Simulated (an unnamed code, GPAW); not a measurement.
PdAu3: energy against volume and a worked fit

Symmetry: Pm-3m, No. 221, cubic system. Conventional cell: a = 4.071 Å, b = 4.071 Å, c = 4.071 Å, α = 90.00°, β = 90.00°, γ = 90.00°. Au (site symmetry 4/mmm) is surrounded by 8 Au at 2.88 Å and 4 Pd at 2.88 Å. Pd (site symmetry m-3m) has 12 Au at 2.88 Å as nearest neighbours.

The cell comes from a database or a generator and needn't be the stable form of this composition.

The cell was scaled at fixed shape and fractions and run with the unnamed code, all-electron LAPW, scalar-relativistic; PBEsol, k mesh 7 × 7 × 7 on the cell of 4 atoms, fermi-dirac occupations of 0.05 eV, no spin polarisation, no spin-orbit coupling. Energies are those that the program minimises, any entropy of the smearing included. For a metal such a mesh isn't converged to the digits shown.

```tsv
V (Å³/atom)	energy over the lowest row (meV/atom)
15.8561	8.05
16.1935	0.00
16.5309	0.42
16.8682	?
17.2056	22.44
17.5430	42.23
17.8803	66.84
```

**Question.** Fit the third-order Birch-Murnaghan form, give V0, B0 and B′, and predict the energy left open.

**Answer.** With y = (V0/V)^(2/3), E = E0 + (9 V0 B0/16) [(y - 1)³ B′ + (y - 1)² (6 - 4y)]. Least squares through the rows shown give V0 = 16.3422 Å³/atom, E0 = -0.79 meV, B0 = 183.2 GPa (1 eV/Å³ = 160.218 GPa) and B′ = 5.72, with a largest miss of 0.02 meV. At V = 16.8682 the form with these constants gives 8.23 meV; the run gave 8.23 meV an atom. Other set-ups at this level, from all their volumes (Å³/atom, GPa): GPAW, PAW data sets generated for this functional: V0 16.585, B0 180.4.

Wall times with 4 atoms in the input: PBEsol equation of state in the unnamed code, 3 min on 2 threads of Arm Neoverse V2. The hosts were shared, and the unnamed code was a development build.
